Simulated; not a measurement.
## BP: what symmetry allows forces and stress to be

```
B P
1.0
     3.23847    0.00000    0.00000
    -1.61923    2.80460    0.00000
     0.00000    0.00000    5.05588
B P
2 2
Direct
  0.66667 0.33333 0.48150
  0.33333 0.66667 0.98150
  0.66667 0.33333 0.89350
  0.33333 0.66667 0.39350
```

The calculation used DFT PBEsol, scalar-relativistic, plane waves, PAW.

Settings: cutoff 420 eV, Γ-centred mesh 12×12×6 on the computed 4-atom cell, Gaussian smearing of 0.02 eV; no spin polarisation.

This distorted cell has space group P6_3mc, with 12 operations.

**Question.** Without a calculation: in which directions can each atom feel a force?

**Answer.** A force must be left unchanged by every operation that keeps its atom in place, so it lies in the space that those operations leave fixed. Atoms that the group maps onto each other feel forces of one size.
```json
{"atom": "B1", "site symmetry": "3m.", "operations at the site": "6", "equivalent to atom": "1", "allowed force (Cartesian)": "along (0.00, 0.00, 1.00)"}
{"atom": "B2", "site symmetry": "3m.", "operations at the site": "6", "equivalent to atom": "1", "allowed force (Cartesian)": "along (0.00, 0.00, 1.00)"}
{"atom": "P3", "site symmetry": "3m.", "operations at the site": "6", "equivalent to atom": "3", "allowed force (Cartesian)": "along (0.00, 0.00, 1.00)"}
{"atom": "P4", "site symmetry": "3m.", "operations at the site": "6", "equivalent to atom": "3", "allowed force (Cartesian)": "along (0.00, 0.00, 1.00)"}
```

That leaves 2 independent force components of 12, tied by 1 condition that the forces sum to zero, so 1 remains. A relaxation in this cell that keeps the symmetry moves the atoms in these directions alone.

**Question.** And the stress tensor?

**Answer.** It must be invariant under the point group, which leaves 2 independent components: yz, xz, xy vanish; xx = yy.

**Question.** Do the computed values obey this?

**Answer.** Yes. Forces (eV/Å):
```
B1   0.000  0.000  2.354
B2   0.000  0.000  2.354
P3   0.000  0.000 -2.354
P4   0.000  0.000 -2.354
```

Stress (GPa, compression positive, xx yy zz yz xz xy): -2.42 -2.42 9.77 0.00 0.00 0.00. The program imposes the same operations on density, forces and stress, so this confirms the analysis and is no independent test of the calculation.

The smearing is narrow for a metal on this mesh.

This wurtzite form isn't the usual stable structure of the compound.

The PBEsol single point behind this (4 atoms in its input) took 8.7 s of wall time on one thread (processor not recorded). The command was `dft run input.yaml --threads 1 --pin off --max-ram 1331MiB --backend cpu --events-out ev --progress --plain --runs-dir out`. The program was a development build.
